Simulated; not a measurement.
**CuCl: equation of state**

Aim: scale the cell of CuCl up and down at fixed shape and fractional positions, and get the equilibrium volume and bulk modulus with LAPW, PAW and all-electron datasets made for the crystal.

Program: an electronic-structure code. Level of theory: DFT PBE, scalar-relativistic. These are calculated values, not measurements.

## 1. Starting point

It takes space group P6_3mc (No. 186, hexagonal). The conventional cell has a = 3.910 Å, b = 3.910 Å, c = 6.420 Å, α = 90.00°, β = 90.00°, γ = 120.00°. Cu (site symmetry 3m) is surrounded by 4 Cl at 2.38 to 2.47 Å. Around Cl (site symmetry 3m) lie 4 Cu at 2.38 to 2.47 Å.

Structure file:

```cif
data_structure
_symmetry_space_group_name_H-M 'P6_3mc'
_symmetry_Int_Tables_number 186
_cell_length_a 3.9100
_cell_length_b 3.9100
_cell_length_c 6.4200
_cell_angle_alpha 90.000
_cell_angle_beta 90.000
_cell_angle_gamma 120.000
_cell_volume 85.00
loop_
_atom_site_label
_atom_site_type_symbol
_atom_site_symmetry_multiplicity
_atom_site_Wyckoff_symbol
_atom_site_fract_x
_atom_site_fract_y
_atom_site_fract_z
_atom_site_occupancy
Cu1 Cu 2 b 0.33333 0.66667 0.00000 1
Cl1 Cl 2 b 0.33333 0.66667 0.38500 1
```

The file gives the conventional cell by its symmetry; the runs use the cell typed in the input.

Atoms are numbered in the order of the input: Cu1, Cu2, Cl3, Cl4.

## 2. Volume × 0.94, LAPW

File input.yaml:

```yaml
crystal:
  lattice:
    - [3.8301819698, 0.0, 0.0]
    - [-1.9150909849, 3.317034887, 0.0]
    - [0.0, 0.0, 6.288942818]
  atoms:
    - { symbol: Cu, position: [0.3333333333, 0.6666666667, 0.0] }
    - { symbol: Cu, position: [0.6666666667, 0.3333333333, 0.5] }
    - { symbol: Cl, position: [0.3333333333, 0.6666666667, 0.385] }
    - { symbol: Cl, position: [0.6666666667, 0.3333333333, 0.885] }
kpoints:
  mp_grid: { grid: [12, 12, 7] }
  band_path:
    path:
      - [0.0, 0.0, 0.0]
      - [0.5, 0.0, 0.0]
      - [0.3333333333, 0.3333333333, 0.0]
      - [0.0, 0.0, 0.0]
      - [0.0, 0.0, 0.5]
      - [0.5, 0.0, 0.5]
      - [0.3333333333, 0.3333333333, 0.5]
      - [0.0, 0.0, 0.5]
      - [0.5, 0.0, 0.5]
    npoints: 5
scf:
  occupations: { method: fermi_dirac, width: 0.03 }
hamiltonian:
  xc: pbe
  pseudopotentials: { kind: all_electron, lapw: { basis_error: 0.001 } }
output:
  forces: true
  stress: true
  eigenvalues: true
```

Command:

```
dft run input.yaml --threads 1 --pin off --max-ram 6144MiB --backend cpu --events-out ev --progress --plain --runs-dir out
```

The program printed, cut to the lines that bear on the results:

```text
LAPW: plane waves up to 8.718 Å⁻¹, error target 1.0e-3 eV per atom; small_component_spin mean_spin; Cl in spheres of 1.039 Å, 15 of its electrons in bands, Dirac shells []; Cu in spheres of 1.287 Å, 19 of its electrons in bands, Dirac shells []
[...]
Pseudopotentials: kind: all_electron
Pseudopotential: Cu, LAPW, valence charge 19, Koelling and Harmon's equation, gaussian nucleus
Pseudopotential: Cl, LAPW, valence charge 15, Koelling and Harmon's equation, gaussian nucleus
Functional definition: PBE
[...]
Crystal: 4 atoms, lattice volume = 79.900 Å³
Basis set: ecut = 289.60317404358034 eV, 893 PW (Γ), exchange–correlation at level 2
[...]
NSCF: frozen V_eff on 41 k-points
SCF converged after 10 iterations
Free energy (F): -115186.149357 eV
[...]
E sigma→0 (E₀):  -115186.149357 eV
Entropy (-TS):   -0.000000 eV (-0.000 meV/atom)
Fermi energy:    7.942417 eV
[...]
--- Forces (eV/Å), atoms counted from 1 ---
  atom   1  Cu     0.00000000     0.00000000     0.09979846
  atom   2  Cu     0.00000000    -0.00000000     0.09979846
  atom   3  Cl     0.00000000     0.00000000    -0.09979540
  atom   4  Cl    -0.00000000    -0.00000000    -0.09979540
[...]
--- Stress (GPa, compression-positive) ---
        0.529647       0.000000       0.000000
        0.000000       0.529647       0.000000
        0.000000       0.000000      -0.505503
  P = ⅓ Tr σ = 0.1846 GPa (1.846 kbar)
--- Band table (eV; the first three rows and the last of 76) ---
[...]
```

Wall time 93 s (1 thread of Intel Xeon Platinum 8488C (Sapphire Rapids), shared host); peak memory 0.64 GiB.

Result: pressure 0.18 GPa; gap 0.54 eV, direct at Γ; largest force 0.100 eV/Å.

## 3. Volume × 0.94, PAW

File input.yaml:

```yaml
crystal:
  lattice:
    - [3.8301819698, 0.0, 0.0]
    - [-1.9150909849, 3.317034887, 0.0]
    - [0.0, 0.0, 6.288942818]
  atoms:
    - { symbol: Cu, position: [0.3333333333, 0.6666666667, 0.0] }
    - { symbol: Cu, position: [0.6666666667, 0.3333333333, 0.5] }
    - { symbol: Cl, position: [0.3333333333, 0.6666666667, 0.385] }
    - { symbol: Cl, position: [0.6666666667, 0.3333333333, 0.885] }
kpoints:
  mp_grid: { grid: [12, 12, 7] }
scf:
  occupations: { method: fermi_dirac, width: 0.03 }
hamiltonian:
  xc: pbe
  pseudopotentials: { kind: paw }
output:
  forces: true
  stress: true
  eigenvalues: true
  efg: { contact_densities: true }
```

Command:

```
dft run input.yaml --threads 1 --pin off --max-ram 6144MiB --backend cpu --events-out ev --progress --plain --runs-dir out
```

The program printed:

```text
Engine: dft
Pseudopotentials: kind: paw
Pseudopotential: Cu, paw, valence charge 19, recommended cutoff 420 eV (normal)
Pseudopotential: Cl, paw, valence charge 7, recommended cutoff 420 eV (normal)
Functional definition: PBE
  parameter kappa = 0.804
  parameter beta = 0.06672455060314922
  exchange = pbe_x(kappa = kappa, mu = beta*pi^2/3)
  correlation = pbe_c(beta = beta)
Crystal: 4 atoms, lattice volume = 79.900 Å³
Basis set: ecut = 420 eV, 1545 PW (Γ), exchange–correlation on 54×54×90 points (8 copies of the dense FFT grid, shifted against one another)
Bands: 32, of which v1, the nominal top of the filled ones, is band 26 counted from 1 (25 counted from 0)
Symmetry: 12 space group operations
Space group: P63mc (ITA 186), of the structure as read, at distance tolerance 4.3e-5 Å
k-points: 76 of 1008 (time reversal used)
Non-local potential: Cu, projectors of the file, l = 0: 3, l = 1: 2, l = 2: 3, l = 3: 1
Non-local potential: Cl, projectors of the file, l = 0: 2, l = 1: 2, l = 2: 2
PAW form: soft (Blöchl's): semilocal exchange-correlation on the pseudo side does not see the compensation charge
PAW one-centre angular grid: Cu, 590 points (default); XC on 64 Gauss nodes
PAW one-centre angular grid: Cl, 110 points (default); XC on 64 Gauss nodes
Initial density: superposition of atomic densities (neutral atoms: chi_scale 0, normalization atom), corrected by the library's trained network
Initial wavefunctions: pseudopotential atomic-orbital guess
Functional: x = pbe(κ = 0.804, μ = 0.2195149727645171), c = pbe(β = 0.06672455060314922)
SCF iter   1: F=—  HF=-15410.846204 eV  |F-HF|=—  |Δ(HF+E_count)|=         —  Δρ=7.44e-4  dr2=3.11e-4  ethr=1.77e-3  ⟨swp⟩=6.5  Hψ=10623  notcnv=0  defer=1
preconditioner: auto → Resta (q_TF=auto, 2.540 Å⁻¹)  ε∞=7.7  [insulator: Δε(μ)=0.545 eV  Ē_g=9.612 eV  σ=0.030 eV  W_gap=1.00  n_scr=22 (ndim 8)  ℏωp=24.9 eV  f_vac=0.146  D(μ)=0.00/eV (n_scr^D=0)  ε∞_Penn≈7.7]
SCF iter   2: F=—  HF=-15410.846524 eV  |F-HF|=—  |Δ(HF+E_count)|=   3.20e-4  Δρ=5.86e-4  dr2=1.94e-4  ethr=5.98e-7  ⟨swp⟩=3.0  Hψ=5712  notcnv=0  defer=22
SCF iter   3: F=—  HF=-15410.846519 eV  |F-HF|=—  |Δ(HF+E_count)|=   5.70e-6  Δρ=3.57e-4  dr2=8.94e-5  ethr=3.73e-7  ⟨swp⟩=3.0  Hψ=4230  notcnv=0  defer=1
automatic band count: iteration 3 solves 31 bands in place of 32: the levels show a gap, and the empty bands left out lie too high to hold charge; the band table lists the bands solved (type scf.n_extra_bands for more)
SCF iter   4: F=—  HF=-15410.846544 eV  |F-HF|=—  |Δ(HF+E_count)|=   2.51e-5  Δρ=1.48e-4  dr2=2.04e-5  ethr=1.72e-7  ⟨swp⟩=2.3  Hψ=3344  notcnv=0  defer=1
SCF iter   5: F=—  HF=-15410.846556 eV  |F-HF|=—  |Δ(HF+E_count)|=   1.17e-5  Δρ=8.85e-5  dr2=5.55e-6  ethr=3.93e-8  ⟨swp⟩=2.0  Hψ=3246  notcnv=0  defer=1
SCF iter   6: F=—  HF=-15410.846558 eV  |F-HF|=—  |Δ(HF+E_count)|=   2.35e-6  Δρ=1.27e-5  dr2=2.37e-7  ethr=1.07e-8  ⟨swp⟩=2.0  Hψ=3496  notcnv=0  defer=1
SCF iter   7: F=-15410.846558 eV  HF=-15410.846558 eV  |F-HF|=3.23e-8  |Δ(HF+E_count)|=   3.73e-7  Δρ=1.38e-5  dr2=8.11e-8  ethr=1.92e-10  ⟨swp⟩=6.9  Hψ=10058  notcnv=0
SCF 1 converged in 7 iterations: F = -15410.846558 eV  dr2 = 8.11e-8
SCF converged after 7 iterations
Free energy (F): -15410.846558 eV
Harris-Foulkes:  -15410.846558 eV  (|F-HF|=3.23e-8)
Internal energy: -15410.846558 eV  (E = F + TS)
E sigma→0 (E₀):  -15410.846558 eV
Entropy (-TS):   -0.000000 eV (-0.000 meV/atom)
Fermi energy:    7.619279 eV
--- Per-component energies (eV) ---
  E_band       = -1041.756865
  E_kinetic    = 923.847722
  E_local      = -11779.815290  (includes V_loc(G=0)·N_el)
  E_nonlocal   = 873.620370
  E_hartree    = 5182.345356
  E_xc         = -387.756556
  E_vxc        = -467.790336  (∫ρ·V_xc dr)
  E_paw        = -4676.302457  (= ΣΔE_a)
  E_vpaw       = -956.341238  (= ΣTr[D̂ρ^β])
  E_aug_tail   = 0.000778  (compensation charges beyond the density's cutoff)
  E_ewald      = -5546.786480
  E_smearing   = -0.000000  (= −TS)
  E_closure    = -0.000000  (closes the sum)
  Σ components = -15410.846558   (vs F -15410.846558, Δ=0.00e0)
--- Forces (eV/Å), atoms counted from 1 ---
  atom   1  Cu     0.00000000     0.00000000     0.09959397
  atom   2  Cu     0.00000000    -0.00000000     0.09959397
  atom   3  Cl     0.00000000    -0.00000000    -0.09960166
  atom   4  Cl     0.00000000     0.00000000    -0.09960166
  max |Σ_I F_I| component: 1.54e-5 eV/Å
--- Stress (GPa, compression-positive) ---
        0.494115       0.000000       0.000000
        0.000000       0.494115      -0.000000
        0.000000       0.000000      -0.540355
  P = ⅓ Tr σ = 0.1493 GPa (1.493 kbar)
--- PAW observables at the nuclei: V_zz in 10²¹ V/m², potentials from the cell's mean, atoms counted from 1 ---
  atom   1  Cu V_zz =    +1.036794   η = 0.0000   by run symmetry: allowed
            electrostatic potential = -3754.155831 V   contact ρ = 147535.575919 e/Å³
  atom   2  Cu V_zz =    +1.036794   η = 0.0000   by run symmetry: allowed
            electrostatic potential = -3754.155831 V   contact ρ = 147535.575919 e/Å³
  atom   3  Cl V_zz =    -0.955840   η = 0.0000   by run symmetry: allowed
            electrostatic potential = -1774.458792 V   contact ρ = 24094.570000 e/Å³
  atom   4  Cl V_zz =    -0.955840   η = 0.0000   by run symmetry: allowed
            electrostatic potential = -1774.458792 V   contact ρ = 24094.570000 e/Å³
--- Band table (eV; the first three rows and the last of 76) ---
  k-point 0: bands = ["-103.7751", "-103.7751", "-61.2066", "-61.2066", "-61.2065", "-61.2065", "-61.1998", "-61.1994", "-9.7394", "-9.3096", "0.7590", "2.2648", "2.2648", "2.3160", "2.3160", "2.5133", "5.7173", "5.7173", "5.9168", "5.9168", "5.9965", "6.8341", "6.8341", "7.0737", "7.3175", "7.3175", "7.8607", "9.9292", "13.8940", "13.8940", "14.0594"]
  k-point 1: bands = ["-103.7751", "-103.7751", "-61.2066", "-61.2066", "-61.2065", "-61.2065", "-61.1998", "-61.1994", "-9.7195", "-9.3324", "0.8280", "2.2667", "2.2667", "2.3127", "2.3127", "2.3960", "5.7297", "5.7297", "5.9104", "5.9104", "6.0450", "6.8543", "6.8543", "6.9580", "7.2907", "7.2907", "8.1192", "9.9227", "13.8699", "13.8774", "13.9056"]
  k-point 2: bands = ["-103.7751", "-103.7751", "-61.2066", "-61.2066", "-61.2065", "-61.2065", "-61.1998", "-61.1995", "-9.6630", "-9.3953", "1.0275", "2.0944", "2.2722", "2.2722", "2.3041", "2.3041", "5.7633", "5.7633", "5.8897", "5.8897", "6.1779", "6.7650", "6.9136", "6.9136", "7.2170", "7.2170", "8.6656", "9.8719", "13.4393", "13.4473", "13.9576"]
  k-point 75: bands = ["-103.7751", "-103.7751", "-61.2069", "-61.2069", "-61.2068", "-61.2068", "-61.1996", "-61.1996", "-9.1858", "-9.1858", "0.9768", "0.9768", "1.5510", "1.6506", "2.4745", "2.4745", "5.6054", "5.6431", "5.8950", "5.8950", "6.1069", "6.1266", "6.1266", "6.1409", "6.4710", "6.4710", "11.6567", "11.6567", "12.8056", "13.2716", "13.3622"]
```

It took 11 s on 1 thread of Intel Xeon Platinum 8488C (Sapphire Rapids), shared host; peak memory 0.47 GiB.

In short: pressure 0.15 GPa; gap on the k mesh 0.54 eV; largest force 0.100 eV/Å; Vzz Cu1 1.04 (η = 0.00), Cl3 -0.96 (η = 0.00) (10²¹ V/m²).

## 4. Volume × 0.94, crystal datasets

input.yaml, as its differences from that of step 3:

```diff
@@ -16,3 +16,3 @@
   xc: pbe
-  pseudopotentials: { kind: paw }
+  pseudopotentials: { kind: all_electron, datasets: crystal }
 output:
```

Command:

```
dft run input.yaml --threads 1 --pin off --max-ram 6144MiB --backend cpu --events-out ev --progress --plain --runs-dir out
```

The program printed:

```text
hamiltonian.pseudopotentials.datasets: crystal makes datasets for this crystal and solves the spheres of its atoms anew in each pass: cutoff 300.0 eV, the density's 1200.0 eV; for an error of 0.50 meV an atom under PBE, 2.0 meV for the cell; an energy difference from a run of another recipe may be off by several times the error for the cell, under r2SCAN by more, where some 0.1 meV an atom stays at smaller errors; Cl in spheres of 1.080 Å, 7 of its electrons in bands; Cu in spheres of 1.244 Å, 11 of its electrons in bands, 8 on its site; only band paths and densities of states list, in semicore columns, the levels of the semicore shells that are solved separately: 3s of Cu, 3p of Cu
Engine: dft
Pseudopotentials: kind: all_electron
Pseudopotential: Cu, paw, valence charge 19, recommended cutoff 300 eV (normal), Koelling and Harmon's equation, gaussian nucleus
Pseudopotential: Cl, paw, valence charge 7, recommended cutoff 300 eV (normal), Koelling and Harmon's equation, gaussian nucleus
Functional definition: PBE
  parameter kappa = 0.804
  parameter beta = 0.06672455060314922
  exchange = pbe_x(kappa = kappa, mu = beta*pi^2/3)
  correlation = pbe_c(beta = beta)
Crystal: 4 atoms, lattice volume = 79.900 Å³
Basis set: ecut = 300 eV, 953 PW (Γ), exchange–correlation on 48×48×72 points (8 copies of the dense FFT grid, shifted against one another)
Bands: 22, of which v1, the nominal top of the filled ones, is band 18 counted from 1 (17 counted from 0)
Symmetry: 12 space group operations
Space group: P63mc (ITA 186), of the structure as read, at distance tolerance 4.3e-5 Å
k-points: 76 of 1008 (time reversal used)
Non-local potential: Cu, projectors of the file, l = 0: 1, l = 1: 1, l = 2: 2
Non-local potential: Cl, projectors of the file, l = 0: 1, l = 1: 1, l = 2: 2
PAW form: soft (Blöchl's): semilocal exchange-correlation on the pseudo side does not see the compensation charge
PAW one-centre angular grid: Cu, 590 points (default); XC on its mesh's 1893 points in the sphere
PAW one-centre angular grid: Cl, 110 points (default); XC on its mesh's 1901 points in the sphere
Initial density: superposition of atomic densities (neutral atoms: chi_scale 0, normalization atom)
Initial wavefunctions: pseudopotential atomic-orbital guess
Functional: x = pbe(κ = 0.804, μ = 0.2195149727645171), c = pbe(β = 0.06672455060314922)
iter 1 solved again at ethr=4.46e-3 eV; its pass at ethr=1.00e-1 eV (dr2=1.61e0 eV) is discarded
SCF iter   1: F=—  HF=-115186.517975 eV  |F-HF|=—  |Δ(HF+E_count)|=         —  Δρ=3.99e-2  dr2=1.59e0  ethr=4.46e-3  ⟨swp⟩=3.5  Hψ=8866  notcnv=0
preconditioner: auto → Resta (q_TF=auto, 2.389 Å⁻¹)  ε∞=9.7  [insulator: Δε(μ)=0.115 eV  Ē_g=8.452 eV  σ=0.030 eV  W_gap=0.74  n_scr=22 (ndim 8)  ℏωp=24.9 eV  f_vac=0.028  D(μ)=0.09/eV (n_scr^D=0)  ε∞_Penn≈9.7]
SCF iter   2: F=—  HF=-115186.323380 eV  |F-HF|=—  |Δ(HF+E_count)|=   1.95e-1  Δρ=1.79e-2  dr2=1.87e-1  ethr=4.40e-3  ⟨swp⟩=3.4  Hψ=4425  notcnv=0  defer=2
SCF iter   3: F=—  HF=-115186.185757 eV  |F-HF|=—  |Δ(HF+E_count)|=   1.38e-1  Δρ=1.51e-2  dr2=2.02e-1  ethr=5.19e-4  ⟨swp⟩=4.1  Hψ=4843  notcnv=0  defer=1
SCF iter   4: F=—  HF=-115186.146105 eV  |F-HF|=—  |Δ(HF+E_count)|=   3.97e-2  Δρ=5.44e-3  dr2=2.77e-2  ethr=5.19e-4  ⟨swp⟩=3.0  Hψ=4107  notcnv=0  defer=1
iter 5 solved again at ethr=7.47e-6 eV; its pass at ethr=7.70e-5 eV (dr2=2.69e-3 eV) is discarded
SCF iter   5: F=—  HF=-115186.149468 eV  |F-HF|=—  |Δ(HF+E_count)|=   3.36e-3  Δρ=1.82e-3  dr2=2.69e-3  ethr=7.47e-6  ⟨swp⟩=2.1  Hψ=7860  notcnv=0  defer=3
SCF iter   6: F=—  HF=-115186.150285 eV  |F-HF|=—  |Δ(HF+E_count)|=   8.17e-4  Δρ=9.44e-4  dr2=9.10e-4  ethr=7.47e-6  ⟨swp⟩=2.0  Hψ=3076  notcnv=0  defer=2
SCF iter   7: F=—  HF=-115186.150703 eV  |F-HF|=—  |Δ(HF+E_count)|=   4.18e-4  Δρ=2.37e-4  dr2=5.07e-5  ethr=2.53e-6  ⟨swp⟩=3.1  Hψ=4181  notcnv=0  defer=3
SCF iter   8: F=—  HF=-115186.150773 eV  |F-HF|=—  |Δ(HF+E_count)|=   6.98e-5  Δρ=1.75e-4  dr2=1.91e-5  ethr=1.41e-7  ⟨swp⟩=3.0  Hψ=3560  notcnv=0  defer=2
SCF iter   9: F=—  HF=-115186.150792 eV  |F-HF|=—  |Δ(HF+E_count)|=   1.88e-5  Δρ=1.58e-5  dr2=2.84e-7  ethr=5.30e-8  ⟨swp⟩=3.1  Hψ=4005  notcnv=0  defer=1
SCF iter  10: F=—  HF=-115186.150792 eV  |F-HF|=—  |Δ(HF+E_count)|=   8.69e-7  Δρ=1.48e-5  dr2=1.97e-7  ethr=7.90e-10  ⟨swp⟩=4.0  Hψ=4621  notcnv=0  defer=1
SCF iter  11: F=-115186.150793 eV  HF=-115186.150793 eV  |F-HF|=8.91e-9  |Δ(HF+E_count)|=   3.36e-8  Δρ=3.23e-6  dr2=1.15e-8  ethr=5.48e-10  ⟨swp⟩=3.0  Hψ=3964  notcnv=0
SCF 1 converged in 11 iterations: F = -115186.150791 eV  dr2 = 1.15e-8
  Residual-converged pass: ⟨swp⟩=4.0  Hψ=4699  notcnv=0  max |occ|·‖R‖ = 6.6e-6 eV (tolerance 6.7e-6 eV)  dr2=1.05e-8  dr2_onsite=1.23e-8  max |Δocc| = 4.1e-13
SCF converged after 11 iterations
Free energy (F): -115186.150791 eV
Harris-Foulkes:  -115186.150791 eV  (|F-HF|=8.91e-9)
Internal energy: -115186.150791 eV  (E = F + TS)
E sigma→0 (E₀):  -115186.150791 eV
Entropy (-TS):   -0.000000 eV (-0.000 meV/atom)
Past the cutoff: the bands carry plane waves up to 1.75 times it, of which those up to 1.5 times it add -0.000252 eV an atom, each by itself; the spheres take 0.000278 eV an atom off the energy for waves past 1.75 times it
By the cutoff:   a pressure is off by up to 0.007 GPa (1.2 times the spheres' own share and the shells' term, over an atom's volume, and 0.004 GPa: a bound that held against runs at twice the plane waves)
Past the cutoffs: a stress includes 0.0017 GPa for waves and charges beyond them, in addition to the slope of what the spheres take
In the spheres:  the bands' charges fall short by 3.1e-6 e at most (sound up to 1e-3), those of shells solved beside the bands by 4.2e-8 e (sound up to 5e-4)
Fermi energy:    7.942422 eV
--- Per-component energies (eV) ---
  The terms above E_closure are by the made datasets' own strengths, without shells solved beside the bands.
--- Forces (eV/Å), atoms counted from 1 ---
  atom   1  Cu     0.00000000     0.00000000     0.09981626
  atom   2  Cu    -0.00000000    -0.00000000     0.09981626
  atom   3  Cl    -0.00000000     0.00000000    -0.09979941
  atom   4  Cl    -0.00000000     0.00000000    -0.09979941
  max |Σ_I F_I| component: 3.37e-5 eV/Å
--- Stress (GPa, compression-positive) ---
        0.526799       0.000000      -0.000000
        0.000000       0.526799      -0.000000
        0.000000      -0.000000      -0.508227
  P = ⅓ Tr σ = 0.1818 GPa (1.818 kbar)
  It holds what live shells' own plane waves past their cutoff add
--- PAW observables at the nuclei: V_zz in 10²¹ V/m², potentials from the cell's mean, atoms counted from 1 ---
  atom   1  Cu V_zz =    +1.030947   η = 0.0000   by run symmetry: allowed
            electrostatic potential = -3754.052696 V   contact ρ = 147607.236813 e/Å³
  atom   2  Cu V_zz =    +1.030947   η = 0.0000   by run symmetry: allowed
            electrostatic potential = -3754.052696 V   contact ρ = 147607.236813 e/Å³
  atom   3  Cl V_zz =    -0.944533   η = 0.0000   by run symmetry: allowed
            electrostatic potential = -1774.453964 V   contact ρ = 24119.397216 e/Å³
  atom   4  Cl V_zz =    -0.944533   η = 0.0000   by run symmetry: allowed
            electrostatic potential = -1774.453964 V   contact ρ = 24119.397216 e/Å³
--- Band table (eV; the first three rows and the last of 76) ---
  k-point 0: bands = ["-9.4154", "-8.9866", "1.0828", "2.5871", "2.5871", "2.6378", "2.6378", "2.8353", "6.0408", "6.0408", "6.2403", "6.2403", "6.3200", "7.1576", "7.1576", "7.3961", "7.6403", "7.6403", "8.1841", "10.2522"]
  k-point 1: bands = ["-9.3955", "-9.0093", "1.1518", "2.5889", "2.5889", "2.6346", "2.6346", "2.7181", "6.0532", "6.0532", "6.2338", "6.2338", "6.3685", "7.1778", "7.1778", "7.2807", "7.6136", "7.6136", "8.4424", "10.2458"]
  k-point 2: bands = ["-9.3391", "-9.0721", "1.3509", "2.4167", "2.5945", "2.5945", "2.6260", "2.6260", "6.0868", "6.0868", "6.2133", "6.2133", "6.5013", "7.0880", "7.2370", "7.2370", "7.5399", "7.5399", "8.9887", "10.1951"]
  k-point 75: bands = ["-8.8630", "-8.8630", "1.2999", "1.2999", "1.8744", "1.9737", "2.7973", "2.7973", "5.9294", "5.9671", "6.2185", "6.2185", "6.4303", "6.4504", "6.4504", "6.4642", "6.7946", "6.7946", "11.9812", "11.9812"]
```

It took 38 s on 1 thread of Intel Xeon Platinum 8488C (Sapphire Rapids), shared host; peak memory 0.97 GiB.

In short: pressure 0.18 GPa; gap on the k mesh 0.54 eV; largest force 0.100 eV/Å; Vzz Cu1 1.03 (η = 0.00), Cl3 -0.94 (η = 0.00) (10²¹ V/m²).

(Continued in part 2 of 4.)
